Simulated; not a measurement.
**Molecular dynamics of Mg7O8, charge -2**

Input:

```yaml
accuracy: low
crystal:
  lattice:
    - [0.0, 4.233, 4.233]
    - [4.233, 0.0, 4.233]
    - [4.233, 4.233, 0.0]
  atoms:
    - { symbol: Mg, position: [-0.05091784, 0.01490015, 0.07957604] }
    - { symbol: O, position: [0.18060693, 0.2441733, 0.29047683] }
    - { symbol: Mg, position: [-0.08061827, 0.00189871, 0.5708627] }
    - { symbol: O, position: [0.15860398, 0.27608648, 0.78442095] }
    - { symbol: Mg, position: [-0.03156892, 0.49086996, 0.03373686] }
    - { symbol: O, position: [0.15347299, 0.75386991, 0.36583591] }
    - { symbol: Mg, position: [-0.03889893, 0.50203421, 0.53046139] }
    - { symbol: O, position: [0.19134448, 0.77641473, 0.82537036] }
    - { symbol: O, position: [0.68096056, 0.23450988, 0.32514689] }
    - { symbol: Mg, position: [0.47944679, -0.00501199, 0.55455416] }
    - { symbol: O, position: [0.70140581, 0.26458465, 0.76626982] }
    - { symbol: Mg, position: [0.48181591, 0.438147, 0.03781353] }
    - { symbol: O, position: [0.68713914, 0.73596333, 0.33513734] }
    - { symbol: Mg, position: [0.448365, 0.53315173, 0.53575532] }
    - { symbol: O, position: [0.67521888, 0.7453791, 0.82823676] }
total_charge: -2
basis:
  ecutwfc: 420.0
kpoints:
  mp_grid: { grid: [2, 2, 2] }
hamiltonian:
  xc: pbe
scf:
  occupations: { method: fermi_dirac, width: 0.05 }
  lower_state_search: "off"
md:
  timestep: 1.5
  n_steps: 260
  ensemble: nvt_langevin
  temperature: 1920.0
  initial_velocities: maxwell_boltzmann
  seed: 895655
  friction: 0.005
```

Run as:

```bash
$ dft run input.yaml --threads 1 --pin off --max-ram 3072MiB --backend cpu --events-out ev --progress --plain --runs-dir out
```

It goes on from the last frame of an earlier run, with new velocities.

Output, in part (step lines):

```
md step     0: t =     0.00 fs  T =  1792.0 K  F+E_penalty+E_count = -18005.16467393 eV  E_kin = 3.474509 eV  (11 SCF iters)
md step     1: t =     1.50 fs  T =  1830.0 K  F+E_penalty+E_count = -18005.20765609 eV  E_kin = 3.548093 eV  (8 SCF iters)
md step     2: t =     3.00 fs  T =  1882.1 K  F+E_penalty+E_count = -18005.21563638 eV  E_kin = 3.649286 eV  (8 SCF iters)
md step     3: t =     4.50 fs  T =  1889.8 K  F+E_penalty+E_count = -18005.18647130 eV  E_kin = 3.664191 eV  (8 SCF iters)
md step     4: t =     6.00 fs  T =  1754.3 K  F+E_penalty+E_count = -18005.11517753 eV  E_kin = 3.401326 eV  (8 SCF iters)
md step     5: t =     7.50 fs  T =  1581.1 K  F+E_penalty+E_count = -18005.00365941 eV  E_kin = 3.065538 eV  (5 SCF iters)
md step     6: t =     9.00 fs  T =  1541.0 K  F+E_penalty+E_count = -18004.84865778 eV  E_kin = 2.987757 eV  (6 SCF iters)
md step     7: t =    10.50 fs  T =  1328.9 K  F+E_penalty+E_count = -18004.67084978 eV  E_kin = 2.576621 eV  (5 SCF iters)
[... lines left out ...]
md step   259: t =   388.50 fs  T =  1912.2 K  F+E_penalty+E_count = -18003.23701641 eV  E_kin = 3.707481 eV  (6 SCF iters)
md step   260: t =   390.00 fs  T =  2070.8 K  F+E_penalty+E_count = -18003.27166668 eV  E_kin = 4.015153 eV  (8 SCF iters)
```

The steps, from the saved trajectory:

```csv
time (fs),T (K),potential energy less start (eV)
0.0,1792,0.000
12.0,1304,0.666
24.0,857,1.264
36.0,1524,0.134
48.0,1121,0.201
60.0,1081,0.446
72.0,1051,0.871
84.0,1496,0.053
96.0,1468,-0.031
108.0,1427,-0.125
120.0,1201,0.217
132.0,1192,0.456
144.0,1244,0.391
156.0,1470,0.031
168.0,1278,0.418
180.0,1462,0.376
192.0,1210,0.671
204.0,1076,0.066
216.0,1709,-0.714
228.0,924,1.170
240.0,1645,0.028
252.0,1067,0.918
264.0,1335,0.786
276.0,1621,0.181
288.0,1511,0.834
300.0,2171,-0.220
312.0,1576,0.899
324.0,1537,1.598
336.0,1909,0.808
348.0,2180,0.424
360.0,2078,1.200
372.0,2098,1.452
384.0,1850,1.844
```

The run went to its last step. The mean temperature of the second half is 14 % below the set value. A run of 0.39 ps of so small a system gives no equilibrium averages. Limits of this set-up: coarse k mesh, low accuracy level, charged cell in a uniform background, uncorrected.

Mean squared displacements from the first frame to the last, about the centre of mass: Mg 0.15 Å², O 0.13 Å².

Last frame:

```xyz
15
Lattice="0.0000 4.2330 4.2330 4.2330 0.0000 4.2330 4.2330 4.2330 0.0000" Properties=species:S:1:pos:R:3
Mg 0.409 0.602 -0.808
O 2.637 2.745 1.260
Mg 2.585 2.753 -0.835
O 4.596 4.934 1.357
Mg 2.842 0.153 1.169
O 4.816 2.643 3.245
Mg 4.698 2.532 1.158
O 6.856 4.841 3.463
O 2.893 4.707 3.554
Mg 2.900 4.843 1.368
O 4.887 7.203 3.526
Mg 2.870 2.546 3.184
O 4.686 4.691 5.519
Mg 4.884 5.115 3.368
O 6.973 6.744 5.824
```

Run time: 13 min on 1 thread of Arm Neoverse V2 (shared host), peak memory 0.47 GiB.
